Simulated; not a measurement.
A relaxation computed with an electronic-structure code, from input to last step.

```yaml
crystal:
  lattice:
    - [4.5797245533, 0.0, 0.0]
    - [-2.2898622767, 3.9661578055, 0.0]
    - [0.0, 0.0, 4.22891415]
  atoms:
    - { symbol: Ni, position: [0.0, 0.6722354, 0.5] }
    - { symbol: Ni, position: [0.0, 0.3277646, 0.0] }
    - { symbol: Ni, position: [0.6722354, 0.6722354, 0.0] }
    - { symbol: Ni, position: [0.6722354, 0.0, 0.5] }
    - { symbol: Ni, position: [0.3277646, 0.3277646, 0.5] }
    - { symbol: Ni, position: [0.3277646, 0.0, 0.0] }
    - { symbol: "N", position: [0.66666667, 0.33333333, 0.75] }
    - { symbol: "N", position: [0.33333333, 0.66666667, 0.25] }
basis:
  ecutwfc: 420
kpoints:
  mp_grid: { grid: [6, 6, 4] }
hamiltonian:
  xc: pbe
scf:
  occupations: { method: gaussian, width: 0.1 }
  lower_state_search: "off"
output:
  forces: true
  stress: true
  eigenvalues: true
relax:
  adjacent_minimum: "off"
  f_tol: 0.04
  max_steps: 70
  cell: { stress_tol: 0.4 }
```

```bash
dft run input.yaml --threads 1 --pin off --max-ram 2560MiB --backend cpu --events-out ev --progress --plain --runs-dir out
```

Computed with DFT PBE, scalar-relativistic, plane waves, PAW.

Of 4 frames 4 are shown, positions in Å and forces in eV/Å; the SCF threshold varies from step to step. Steps run on the plane waves of an earlier cell, with a Pulay correction in the pressure. The basis is chosen afresh for the last frame, the zero of the energies, and at times for earlier ones too; energy and pressure step there, also at an unchanged geometry. Spin polarisation was left out; whether the Ni atoms would carry moments isn't shown by this run.

```xyz
8
Lattice="4.5797 0.0000 0.0000 -2.2899 3.9662 0.0000 0.0000 0.0000 4.2289" Properties=species:S:1:pos:R:3:forces:R:3 pbc="T T T" step=1 free_energy_over_end_meV_per_atom=6.75 pressure_GPa=7.12
Ni   -1.5393    2.6662    2.1145   -0.0110    0.0190    0.0000
Ni   -0.7505    1.3000    0.0000    0.0110   -0.0190    0.0000
Ni    1.5393    2.6662    0.0000    0.0110    0.0190    0.0000
Ni    3.0787    0.0000    2.1145    0.0220    0.0000    0.0000
Ni    0.7505    1.3000    2.1145   -0.0110   -0.0190    0.0000
Ni    1.5011    0.0000    0.0000   -0.0220    0.0000    0.0000
N     2.2899    1.3221    3.1717    0.0000    0.0000    0.0000
N     0.0000    2.6441    1.0572    0.0000    0.0000    0.0000
8
Lattice="4.6023 0.0000 0.0000 -2.3011 3.9857 0.0000 0.0000 0.0000 4.2518" Properties=species:S:1:pos:R:3:forces:R:3 pbc="T T T" step=2 free_energy_over_end_meV_per_atom=2.21 pressure_GPa=3.59
Ni   -1.5445    2.6751    2.1259   -0.0053    0.0092    0.0000
Ni   -0.7567    1.3106    0.0000    0.0053   -0.0092    0.0000
Ni    1.5445    2.6751    0.0000    0.0053    0.0092    0.0000
Ni    3.0890    0.0000    2.1259    0.0106    0.0000    0.0000
Ni    0.7567    1.3106    2.1259   -0.0053   -0.0092    0.0000
Ni    1.5133    0.0000    0.0000   -0.0106    0.0000    0.0000
N     2.3011    1.3286    3.1888    0.0000    0.0000    0.0000
N     0.0000    2.6571    1.0629    0.0000    0.0000    0.0000
8
Lattice="4.6236 0.0000 0.0000 -2.3118 4.0041 0.0000 0.0000 0.0000 4.2797" Properties=species:S:1:pos:R:3:forces:R:3 pbc="T T T" step=3 free_energy_over_end_meV_per_atom=0.72 pressure_GPa=0.18
Ni   -1.5491    2.6832    2.1399    0.0034   -0.0059    0.0000
Ni   -0.7626    1.3209    0.0000   -0.0034    0.0059    0.0000
Ni    1.5491    2.6832    0.0000   -0.0034   -0.0059    0.0000
Ni    3.0983    0.0000    2.1399   -0.0068    0.0000    0.0000
Ni    0.7626    1.3209    2.1399    0.0034    0.0059    0.0000
Ni    1.5253    0.0000    0.0000    0.0068    0.0000    0.0000
N     2.3118    1.3347    3.2098    0.0000    0.0000    0.0000
N     0.0000    2.6694    1.0699    0.0000    0.0000    0.0000
8
Lattice="4.6236 0.0000 0.0000 -2.3118 4.0041 0.0000 0.0000 0.0000 4.2797" Properties=species:S:1:pos:R:3:forces:R:3 pbc="T T T" step=4 free_energy_over_end_meV_per_atom=0.00 pressure_GPa=0.25
Ni   -1.5491    2.6832    2.1399    0.0035   -0.0061    0.0000
Ni   -0.7626    1.3209    0.0000   -0.0035    0.0061    0.0000
Ni    1.5491    2.6832    0.0000   -0.0035   -0.0061    0.0000
Ni    3.0983    0.0000    2.1399   -0.0071    0.0000    0.0000
Ni    0.7626    1.3209    2.1399    0.0035    0.0061    0.0000
Ni    1.5253    0.0000    0.0000    0.0071    0.0000    0.0000
N     2.3118    1.3347    3.2098    0.0000    0.0000    0.0000
N     0.0000    2.6694    1.0699    0.0000    0.0000    0.0000
```

It took 22 s on 1 thread of Intel(R) Xeon(R) 6975P-C (Granite Rapids) (shared host), peak memory 0.44 GiB.

The k mesh is coarse.